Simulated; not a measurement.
MgPd: distorted cells

The calculation used an electronic-structure code, DFT PBEsol, scalar-relativistic, plane waves, PAW.

Plane waves to 420 eV, a k mesh through Γ of 14×14×14 on the computed 2-atom cell and Gaussian smearing (0.10 eV); no spin polarisation.

Reference cell:

```
CELL_PARAMETERS angstrom
3.16000 0.00000 0.00000
0.00000 3.16000 0.00000
0.00000 0.00000 3.16000
ATOMIC_POSITIONS crystal
Mg 0.00000 0.00000 0.00000
Pd 0.50000 0.50000 0.50000
```

Each variant moves atoms of this cell by the vectors given, if any (Å), and then applies a symmetric strain (tensor components, Cartesian axes). The reference cell isn't relaxed at this level. Energies are per atom at zero smearing, counted from the lowest variant. Pressure is positive in compression.

1. strain (xx yy zz yz xz xy, %) 0.59 0.59 0.59 0.00 0.00 0.00
2. strain (xx yy zz yz xz xy, %) 0.70 0.70 0.70 0.00 0.00 0.00
3. strain (xx yy zz yz xz xy, %) -0.73 -0.73 -0.73 0.00 0.00 0.00
4. strain (xx yy zz yz xz xy, %) 4.54 4.54 4.54 0.00 0.00 0.00

| result | ΔE (meV/atom) | P (GPa) |
| --- | --- | --- |
| A | 7.5 | -3.72 |
| B | 101.8 | -11.14 |
| C | 0.0 | 0.43 |
| D | 6.2 | -3.41 |

Which variant gave which result?

A is 2, B is 4, C is 3, D is 1. The pressure falls as the cell grows: from the smallest volume to the largest the variants are 3, 1, 2, 4.

Timing: 4 timed runs behind this (PBEsol single point; inputs of 2 atoms) took 3.2 to 4.2 s of wall time each, on one thread (processor not recorded). The program was a development build.
